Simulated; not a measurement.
## Does relaxation matter for the field gradients of CaF2 with Te replacing F?

Start: a supercell of CaF2 (fluorite type, Fm-3m) built from a computed structure from the Materials Project (it need not be an observed phase), with all atoms left at the host's positions.

Space group F-43m (No. 216); a = 11.0321 Å.

```csv
site,Wyckoff,site symmetry,x,y,z
Ca1,16e,.3m,0.3750,0.1250,0.3750
Ca4,16e,.3m,0.8750,0.8750,0.6250
Te,4d,-43m,0.7500,0.7500,0.7500
F10,24f,2.mm,0.0000,0.7500,0.0000
F16,4c,-43m,0.2500,0.2500,0.2500
F17,4a,-43m,0.5000,0.0000,0.5000
F18,24g,2.mm,0.7500,0.0000,0.7500
F24,4b,-43m,0.0000,0.5000,0.0000
```

One atom of each set is listed; the run and its k-mesh use a cell of 24 atoms with edges of 7.80, 7.80, 7.80 Å.

Computed with an electronic-structure code: DFT, PBE, plane waves and PAW, scalar-relativistic, 420 eV cutoff, Γ-centred 3×3×3 k-points, Fermi–Dirac smearing 0.01 eV, cell charge -1.

The largest force at the start is 5.6 eV/Å. Relaxing the ions at fixed cell moves them by 0.235 Å at most (atom 18, F) and 0.154 Å rms.

| site | moved (Å) | first shell before | first shell after | V_zz before (10²¹ V/m²) | η before |
| --- | --- | --- | --- | --- | --- |
| Ca1 | 0.032 | 8 F at 2.39 Å | 8 F at 2.25–2.43 Å | 0.30 | 0.00 |
| Ca4 | 0.233 | 7 F at 2.39 Å, 1 Te at 2.39 Å | 4 F at 2.16–2.29 Å, 1 Te at 2.62 Å; also 3 F at 2.60 Å | -3.73 | 0.00 |
| Te | 0.000 | 4 Ca at 2.39 Å | 4 Ca at 2.62 Å | 0.00 | – |
| F10 | 0.050 | 4 Ca at 2.39 Å | 4 Ca at 2.29–2.43 Å | 0.52 | 0.85 |
| F18 | 0.235 | 4 Ca at 2.39 Å | 4 Ca at 2.25–2.60 Å | -1.10 | 0.02 |

Question: How do the gradients change?

Answer: 

| site | V_zz after | η after | change of V_zz |
| --- | --- | --- | --- |
| Ca1 | 0.13 | 0.00 | -0.17 |
| Ca4 | -4.39 | 0.00 | -0.66 |
| Te | 0.00 | – | 0.00 |
| F10 | 1.00 | 0.57 | – |
| F18 | -2.73 | 0.25 | -1.63 |

The largest change of V_zz along a kept axis is on F18, from -1.10 to -2.73. In per cent, |V_zz| changes by +18 on Ca, +148 on F (all sites that start above 0.5, bar those whose gradient vanishes or changes sign or whose main axis turns by over 40°). Where |V_zz| stays above 0.1 and the axes keep their order, η moves most on F18, from 0.02 to 0.25. On F10 the largest principal value lies along another axis in the second run, so the two V_zz can't be compared directly. Other sites without a gradient aren't listed.

The defect repeats with the cell of 24 atoms, so it feels its images: sites between two images don't show the values beside a lone defect, and zeros or small values of η there can come from the images' arrangement. A uniform background compensates the cell's charge. Without spin–orbit coupling the gradients at and beside Te can be off by some per cent, at some sites by more.
Before: The cell keeps the host's lattice, where the PBE pressure is 11 GPa (in a charged cell this depends on the convention for the mean potential). The neighbours have not yet relaxed around the defect (largest force 5.6 eV/Å), so the values at and beside it are those of a strained start, not of the defect in a real crystal.
After: The relaxation keeps the site symmetry -43m of the start, so the impurity can't leave its site; a start off the site could end lower. The cell keeps the host's lattice, where the PBE pressure is 10 GPa (in a charged cell this depends on the convention for the mean potential).

Of two timed runs behind this (inputs of 24 atoms), the shorter needed 31 s of wall time and the longer 89 s, on one thread of Intel Xeon Platinum 8488C (Sapphire Rapids). Launch command: `dft run input.yaml --threads 1 --pin off --max-ram 2560MiB --backend cpu --events-out ev --progress --plain --runs-dir out`. The machines were shared, so the times are rough. The program was a development build.
